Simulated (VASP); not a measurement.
Crystal: LaP.

```
La P
1.0
     0.00000    3.02664    3.02664
     3.02664    0.00000    3.02664
     3.02664    3.02664    0.00000
La P
1 1
Direct
  0.00000 0.00000 0.00000
  0.50000 0.50000 0.50000
```

| Quantity | Value |
| --- | --- |
| Program | VASP 6.6.1 |
| Task | relaxation of cell and atoms |
| Functional | PBEsol |
| Potentials or basis | VASP PAW PBE potentials, release 64 (La, P) |
| Cutoff | 600 eV |
| k mesh | 12 × 12 × 12 |
| Occupations | gaussian, width 0.1 eV |
| Spin | no spin polarisation |

At the start: pressure -2.7 GPa; volume 27.73 Å³/atom.

**Question.** Where does the relaxation end?

**Answer.** Over 3 steps the energy falls by 9.1 meV/atom and the volume is 26.70 Å³/atom (-3.7 %); space group Fm-3m (No. 225, to 0.05 Å).

Step by step:
```csv
step,energy change (eV),largest force (eV/Å),pressure (GPa),volume (Å³)
1,0.0000,0.0000,-2.74,55.45
2,-0.0051,0.0000,2.61,51.74
3,-0.0182,0.0000,-0.01,53.40
```

Final structure:
```
CELL_PARAMETERS angstrom
0.00000 2.98877 2.98877
2.98877 0.00000 2.98877
2.98877 2.98877 0.00000
ATOMIC_POSITIONS crystal
La 0.00000 0.00000 0.00000
P 0.50000 0.50000 0.50000
```

Caveat: the PAW data sets were made with another functional, which shifts forces and pressure a little.

The PBEsol cell relaxation behind this (2 atoms in its input) took 1.9 min on one MPI rank of Intel Xeon Platinum 8488C (Sapphire Rapids). The command was `mpirun -np 1 vasp_std > vasp.out`. The host was shared, so the time is rough.
